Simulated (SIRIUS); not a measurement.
## MnBr2 under changes of volume

One of the cells (26.075 Å³/atom); the others are scaled copies at fixed shape and fractional positions:

```
CELL_PARAMETERS angstrom
3.82000 0.00000 0.00000
-1.91000 3.30822 0.00000
0.00000 0.00000 6.19000
ATOMIC_POSITIONS crystal
Br 0.66667 0.33333 0.75000
Br 0.33333 0.66667 0.25000
Mn 0.00000 0.00000 0.00000
```

```yaml
Program: SIRIUS 7.12.0
Functional: PBEsol
Potentials_or_basis: all-electron FP-LAPW
Cutoff: 183 eV
Basis: apw+lo standard
k_mesh: 8 × 8 × 5
Occupations: fermi-dirac, width 0.05 eV
Spin: collinear spin, ferromagnetic start
Starting_moments: "[0.0, 0.0, 4.0] μB"
```

| volume (Å³/atom) | energy over the lowest point (meV/atom) | gap on the mesh (eV) |
| --- | --- | --- |
| 24.511 | 3.02 | 1.02 |
| 25.032 | 0.00 | 1.10 |
| 25.554 | 0.40 | 1.18 |
| 26.075 | ? | ? |
| 26.597 | 9.71 | 1.32 |
| 27.118 | 17.99 | 1.39 |
| 27.640 | 28.47 | 1.44 |

Task: What does the run at 26.075 Å³/atom give?

Result: Energy over the lowest point 3.73 meV/atom; gap on the mesh 1.25 eV.

Worked out: A Birch-Murnaghan fit of order 3 (a polynomial in V^(-2/3)) to the other rows has its minimum at 25.23 Å³/atom with B0 = V·E''(V) = 47 GPa and B' = 4.7 at fixed shape and positions, which overstates the stiffness. It gives 3.71 meV/atom at 26.075 Å³/atom, against the run's 3.73. A parabola through the other rows of the gap, of slope 3.52 eV per unit of ln V there, gives 1.25 eV, against the run's 1.25.

Energies are extrapolated to zero smearing.

Caveats: an odd mesh through Γ misses points on the zone boundary, where band edges often lie; this functional lacks dispersion, which binds the layers, so the pressure and a relaxed spacing across them are unreliable. Spin-orbit coupling on Br is left out.

Run times: 7 timed runs behind this (PBEsol equation of state; inputs of 3 atoms) took 2.9 to 3.4 min of wall time each (median 2.9 min), on 2 threads of Arm Neoverse V1. The hosts were shared with other jobs, which can slow a run.
